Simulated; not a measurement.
Ti3In under changes of volume

One of the cells (18.315 Å³/atom); the others are scaled copies at fixed shape and fractional positions:

```
In Ti
1.0
     0.00000    3.32106    3.32106
     3.32106    0.00000    3.32106
     3.32106    3.32106    0.00000
In Ti
1 3
Cartesian
  3.3211 3.3211 3.3211
  1.6605 1.6605 1.6605
  0.0000 0.0000 0.0000
  4.9816 4.9816 4.9816
```

The cell comes from a database or a generator and needn't be the stable form of this composition.

* Program: an electronic-structure code
* Functional: PBEsol
* Potentials or basis: built-in PAW
* Cutoff: 420 eV (not typed: the program's choice for these potentials)
* k mesh: 7 × 7 × 7
* Occupations: fermi-dirac, width 0.05 eV
* Spin: no spin polarisation

```csv
volume (Å³/atom),energy over the lowest point (meV/atom),pressure (GPa)
17.216,0.00,1.3
17.582,0.04,-1.1
17.948,5.40,-3.4
18.315,15.55,-5.3
18.681,30.01,-7.1
19.047,48.34,-8.7
19.414,?,?
```

**Question.** What does the run at 19.414 Å³/atom give?

**Answer.** Energy over the lowest point 70.16 meV/atom; pressure -10.2 GPa.

Worked out: A Birch-Murnaghan fit of order 3 (a polynomial in V^(-2/3)) to the other rows has its minimum at 17.39 Å³/atom with B0 = V·E''(V) = 116 GPa and B' = 4.0. It gives 70.24 meV/atom at 19.414 Å³/atom, against the run's 70.16, and -dE/dV = -10.3 GPa, against -10.2.

Energies are extrapolated to zero smearing.

Caveats: the PAW data sets come from PBE, with cores solved anew for the run's functional, which leaves a small shift of forces and pressure.

Run times: 7 timed runs behind this (PBEsol single point; inputs of 4 atoms) took 3 to 5.2 s of wall time each (median 5 s), on one thread of Intel Xeon at 2.3 GHz. Launch command: `dft run input.yaml --threads 1 --pin off --max-ram 3584MiB --backend cpu --events-out ev --progress --plain --runs-dir out`. The hosts were shared, so the times are rough. The program was a development build.
